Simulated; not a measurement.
## TiTe2: the effect of target pressure

Crystal: TiTe2.

```
CELL_PARAMETERS angstrom
3.77700 0.00000 0.00000
-1.88850 3.27098 0.00000
0.00000 0.00000 6.49800
ATOMIC_POSITIONS crystal
Te 0.33333 0.66667 0.73720
Te 0.66667 0.33333 0.26280
Ti 0.00000 0.00000 0.00000
```

Alike in all runs:

| Quantity | Value |
| --- | --- |
| Program | unnamed code |
| Task | relaxation of cell and atoms |
| Functional | PBE |
| Potentials or basis | built-in PAW |
| Cutoff | 420 eV (not typed: the program's choice for these potentials) |
| k mesh | 8 × 8 × 4 |
| Occupations | fermi-dirac, width 0.05 eV |
| Spin | no spin polarisation |

Each run relaxes the cell or the atoms first.

```tsv
target pressure	relaxed volume (Å³/atom)
0 GPa	27.86
2 GPa	25.98
5 GPa	?
10 GPa	22.75
20 GPa	20.63
30 GPa	19.22
```

Q: What does the run with target pressure 5 GPa give?

A: Relaxed volume 24.42 Å³/atom.

Worked out: A parabola through the other rows of the relaxed volume, of slope -0.445 Å³/atom per GPa there, gives 24.99 Å³/atom, against the run's 24.42.

Caveats: the plane-wave basis is chosen anew once the cell has moved, so the energies of steps on either side of that aren't comparable; this functional lacks dispersion, which binds the layers, so the pressure and a relaxed spacing across them are unreliable; the volume moved by over 15 % (some runs).

Time and hardware: 6 timed runs behind this (PBE cell relaxation; inputs of 3 atoms) took 11 to 15 s of wall time each (median 14 s), on 2 threads of Arm Neoverse V2. Launch command: `dft run input.yaml --threads 2 --pin off --max-ram 5632MiB --backend cpu --events-out ev --progress --plain --runs-dir out`. The hosts were shared, so the times are rough. The program was a development build.
